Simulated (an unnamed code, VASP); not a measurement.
# One calculation of ZrO2, two programs

INCAR

```
SYSTEM = ZrO2
  PREC = Accurate
  ENCUT = 520
  EDIFF = 1E-7
  ISMEAR = 0
  SIGMA = 0.05
  LREAL = .FALSE.
  LASPH = .TRUE.
  NELM = 100
  ALGO = Fast
  ISIF = 2
  LWAVE = .FALSE.
  LCHARG = .TRUE.
  GGA = PE
  LELF = .TRUE.
  LVHAR = .TRUE.
  NBANDS = 33
```

The input KPOINTS:

```
regular mesh
0
G
  6 6 6
  0 0 0
```

The input POSCAR:

```
ZrO2
1.0
    3.5961000000      0.0000000000      0.0000000000
    0.0000000000      3.5961000000      0.0000000000
    0.0000000000      0.0000000000      5.1770000000
Zr O
2 4
Direct
    0.0163794096      0.0163794096      0.0000000000
    0.5000000000      0.5000000000      0.5000000000
    0.0000000000      0.5000000000      0.2030000000
    0.0000000000      0.5000000000      0.7030000000
    0.5000000000      0.0000000000      0.2970000000
    0.5000000000      0.0000000000      0.7970000000
```

Input for the unnamed code:

```yaml
crystal:
  lattice:
    - [3.5961, 0.0, 0.0]
    - [0.0, 3.5961, 0.0]
    - [0.0, 0.0, 5.177]
  atoms:
    - { symbol: Zr, position: [0.0163794096, 0.0163794096, 0.0] }
    - { symbol: Zr, position: [0.5, 0.5, 0.5] }
    - { symbol: O, position: [0.0, 0.5, 0.203] }
    - { symbol: O, position: [0.0, 0.5, 0.703] }
    - { symbol: O, position: [0.5, 0.0, 0.297] }
    - { symbol: O, position: [0.5, 0.0, 0.797] }
basis:
  ecutwfc: 420
kpoints:
  mp_grid: { grid: [6, 6, 6] }
hamiltonian:
  xc: pbe
scf:
  occupations: { method: gaussian, width: 0.05 }
output:
  forces: true
  stress: true
  eigenvalues: true
```

Alike in both runs: task single point; functional PBE; k mesh 6 × 6 × 6; occupations gaussian, width 0.05 eV; no spin polarisation.

|  | VASP | unnamed code |
| --- | --- | --- |
| version | VASP 6.6.1 | unnamed code |
| potentials or method | VASP PAW PBE potentials, release 64 (Zr_sv, O) | scalar-relativistic, plane waves, PAW |
| plane-wave cutoff (eV) | 520 | 420 |
| valence electrons in the cell | 48 | 48 |

|  | VASP | unnamed code | unnamed code less VASP |
| --- | --- | --- | --- |
| gap on the k mesh at the Fermi level (eV) | 4.06 | 4.07 | +0.009 |
| least direct gap on the mesh (eV) | 4.15 | 4.16 | +0.008 |
| pressure (GPa) | 6.1 | 5.7 | -0.37 |
| largest component of the traceless stress (GPa) | 1.44 | 1.40 | -0.036 |
| rms of the force components (eV/Å) | 0.233 | 0.225 | -0.0080 |

Atom by atom the forces differ by 0.012 eV/Å (rms over components). The functional is the same, so the differences come from potentials, cutoffs and numerics.

A k mesh can miss the band edges.

How long it took:

|  | unnamed code | VASP |
| --- | --- | --- |
| wall time | 1.4 s | not given |
| run on | 2 threads | 1 core |
| processor | AMD EPYC 9R45 (Zen 5) | Intel Xeon 6975P-C (Granite Rapids) |
| launch command | `dft run input.yaml --threads 2 --pin off --max-ram 5120MiB --backend cpu --events-out ev --progress --plain --runs-dir out` | `mpirun -np 1 vasp_std > vasp.out` |

Each run was timed once on a shared host, so it is rough. A time includes anything else that the run computed. The unnamed code was a development build. These times show the scale of the cost.
